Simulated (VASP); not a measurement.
# CrN under changes of volume

One of the cells (10.120 Å³/atom); the others are scaled copies at fixed shape and fractional positions:

```
Cr N
1.0
     0.00000    2.16304    2.16304
     2.16304    0.00000    2.16304
     2.16304    2.16304    0.00000
Cr N
1 1
Direct
  0.75000 0.75000 0.75000
  0.00000 0.00000 0.00000
```

The cell comes from a database or a generator and needn't be the stable form of this composition.

* Program: VASP 6.6.1
* Functional: PBEsol
* Potentials or basis: VASP PAW PBE potentials, release 64 (Cr_pv, N)
* Cutoff: 520 eV
* k mesh: 8 × 8 × 8
* Occupations: fermi-dirac, width 0.05 eV
* Spin: collinear spin, ferromagnetic start
* Starting moments: [3.0, 0.0] μB

```csv
volume (Å³/atom),energy over the lowest point (meV/atom),pressure (GPa),moment (μB per cell)
9.715,13.23,10.2,1.51
9.918,3.30,5.0,1.58
10.120,0.00,0.2,1.65
10.323,2.52,-4.0,1.71
10.525,?,?,?
```

Question: What does the run at 10.525 Å³/atom give?

Answer: Energy over the lowest point 10.30 meV/atom; pressure -7.7 GPa; moment 1.78 μB per cell.

Worked out: A Birch-Murnaghan fit of order 2 (a polynomial in V^(-2/3)) to the other rows has its minimum at 10.13 Å³/atom with B0 = V·E''(V) = 232 GPa. It gives 10.39 meV/atom at 10.525 Å³/atom, against the run's 10.30, and -dE/dV = -8.2 GPa, against -7.7. A straight line through the other rows of the moment, of slope 0.331 μB per Å³/atom, extrapolates to 1.78 μB, against the run's 1.78.

Energies are extrapolated to zero smearing.

Caveats: the PAW data sets were made with another functional, which shifts forces and pressure a little; a cell with one magnetic atom can't hold antiferromagnetic order, which such compounds often take.

Cost: 5 timed runs behind this (PBEsol equation of state; inputs of 2 atoms) took 15 to 18 s of wall time each (median 17 s), on one MPI rank of Intel Xeon Platinum 8259CL (Skylake/Cascade Lake). Launch command: `mpirun -np 1 vasp_std > vasp.out`. The hosts were shared, so the times are rough.
